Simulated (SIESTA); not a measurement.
CuNiAu:

```xyz
3
Lattice="2.7458 0.0000 0.0000 -1.3729 2.3780 0.0000 0.0000 0.0000 6.3410" Properties=species:S:1:pos:R:3 pbc="T T T"
Au    0.0000    1.5853    6.3274
Cu    0.0000    0.0000    2.2252
Ni    1.3729    0.7927    4.1294
```

The cell comes from a database or a generator and needn't be the stable form of this composition.

Base run:

```yaml
Program: SIESTA 5.4.2
Functional: PBE
Potentials_or_basis: PseudoDojo 0.4 standard (PBE files)
Basis: DZP (energy shift 0.003 Ry; two zetas on semicore shells)
Grid_cutoff: 800 Ry
Energy_shift: 0.003 Ry
k_mesh: 11 × 11 × 4
Occupations: fermi-dirac, width 0.05 eV
Spin: collinear spin, ferromagnetic start
Starting_moments: "[0.0, 0.6, 1.0] μB"
```

Its results: band gap on the k mesh none (metal or under the smearing width); pressure 1.2 GPa; net moment 0.01 μB per cell; largest force 0.048 eV/Å.

Question: The run is repeated on the same cell with these changes: functional from PBE to PBEsol; potentials or basis from PseudoDojo 0.4 standard (PBE files) to PseudoDojo 0.4 standard (PBEsol files). What comes out?

Answer: Band gap on the k mesh none (metal or under the smearing width); pressure -7.0 GPa; net moment 0.00 μB per cell; largest force 0.042 eV/Å.

Caveats: short orbitals over semicore shells can move pressures by several GPa; the basis of atomic orbitals isn't converged, which shifts pressures, moduli and gaps.

Not every run made on this cell is shown here.

Wall-clock times with 3 atoms in the input: PBE band structure, 5.1 min on one thread of Arm Neoverse V2; PBEsol band structure, 6.4 min on one thread of Arm Neoverse V1. Launch command of the longer: `siesta CuNiAu.fdf > CuNiAu.out 2>&1`. This isn't a like-for-like benchmark. The hosts were shared with other jobs, which can slow a run.
